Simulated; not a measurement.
## LiAlSi2H2O7, one structure, two calculations

Cell: a Materials Project structure (computed, not necessarily an observed phase).

```xyz
26
Lattice="4.9921 0.0000 0.0000 -0.0070 7.7057 0.0000 -0.0140 -3.5950 7.9222" Properties=species:S:1:pos:R:3 pbc="T T T"
Li    4.3329   -0.1200    2.3815
Li    1.8160    4.1047    5.4532
Al    4.3557   -1.7443    4.9136
Al    1.8310    0.3587    0.7920
Si    1.5001    3.5684    0.8615
Si    1.8605    5.8548    3.0144
Si    3.9904    0.6068    7.1037
Si    4.3110    3.7460    7.0788
H     3.3618    1.8210    3.8469
H     3.9682    2.3743    2.5359
H     0.8556    2.1034    4.0870
H     1.4804    1.6192    5.4183
O     1.6349    2.2447    4.6831
O     0.9109    4.0965    7.2343
O     4.1483    2.1724    6.6670
O     3.6753    4.6049    5.8350
O     4.4369   -0.2953    5.8620
O     0.9704    5.5126    4.3443
O     1.2086   -0.6387    2.1269
O     3.5388   -0.0453    0.5559
O     1.6653    2.0217    1.2495
O     4.9221    3.9041    0.5125
O     1.9625    4.4710    2.1381
O     3.3793   -1.4284    3.4735
O     2.4086    0.3854    7.4865
O     4.1379    1.7173    3.2393
```

Atoms are numbered from 1 in the order listed; like atoms form one site, named after its first atom.

First run. Level of theory: DFT, PBE, plane waves and PAW, scalar-relativistic, 420 eV cutoff, Γ-centred 5×3×3 k-points, Fermi–Dirac smearing 0.02 eV.

```tsv
site	atom	V_zz (10²¹ V/m²)	η
Al3	3	-0.90	0.36
Al4	4	-0.92	0.47
Si5	5	-1.89	0.23
Si8	8	0.67	0.31
H11	11	3.32	0.12
H12	12	3.96	0.10
O13	13	-13.93	0.81
O14	14	6.20	0.65
O16	16	6.50	0.58
O17	17	7.32	0.15
O19	19	6.81	0.54
O20	20	6.40	0.62
O21	21	7.31	0.04
O26	26	-13.96	0.80
```

Second run. The same atoms and settings, except that the functional is r2SCAN and the cutoff is 500 eV.

(1) What does the second run give?

Results:

(1) 

```tsv
site	atom	V_zz	η	change of V_zz
Al3	3	-0.86	0.36	+0.04
Al4	4	-0.89	0.46	+0.03
Si5	5	-1.89	0.21	0.00
Si8	8	0.68	0.29	+0.01
H11	11	3.23	0.13	-0.09
H12	12	3.88	0.11	-0.08
O13	13	-14.37	0.80	-0.44
O14	14	6.06	0.61	-0.14
O16	16	6.38	0.55	-0.12
O17	17	7.09	0.14	-0.23
O19	19	6.67	0.51	-0.14
O20	20	6.25	0.59	-0.15
O21	21	7.09	0.04	-0.22
O26	26	-14.41	0.80	-0.45
```

The largest change of V_zz is on O26, from -13.96 to -14.41. In per cent, |V_zz| changes by -4 to -3 on Al, 0 to +1 on Si, -3 to -2 on H, -3 to +3 on O (all sites that start above 0.5). The table leaves out 12 of the 26 sites, with |V_zz| up to 9.63; their tensors move by 0.18 at most along any direction. The statements above cover all sites.

The lattice is static: at room temperature water may turn and average the couplings of its hydrogen.
For the first run: With these PAW files V_zz is typically within 2 to 3 % of all-electron values, but misses above 10 % occur on Li.
For the second run: At this cell the principal stresses reach 5 GPa in size with r2SCAN, which can matter for small gradients. The largest force is 0.6 eV/Å, so the atoms aren't at the calculated equilibrium and relaxing them would move these values. With these PAW files V_zz is typically within 2 to 3 % of all-electron values, but misses above 10 % occur on Al, Li.

Of two timed runs behind this (inputs of 26 atoms), the shorter needed 3 min of wall time and the longer 5.6 min, on one thread of Intel Xeon at 2.5 GHz (Skylake/Cascade Lake). Launch command: `dft run input.yaml --threads 1 --pin off --max-ram 3072MiB --backend cpu --events-out ev --progress --plain --runs-dir out`. The hosts were shared, so the times are rough. The program was a development build.
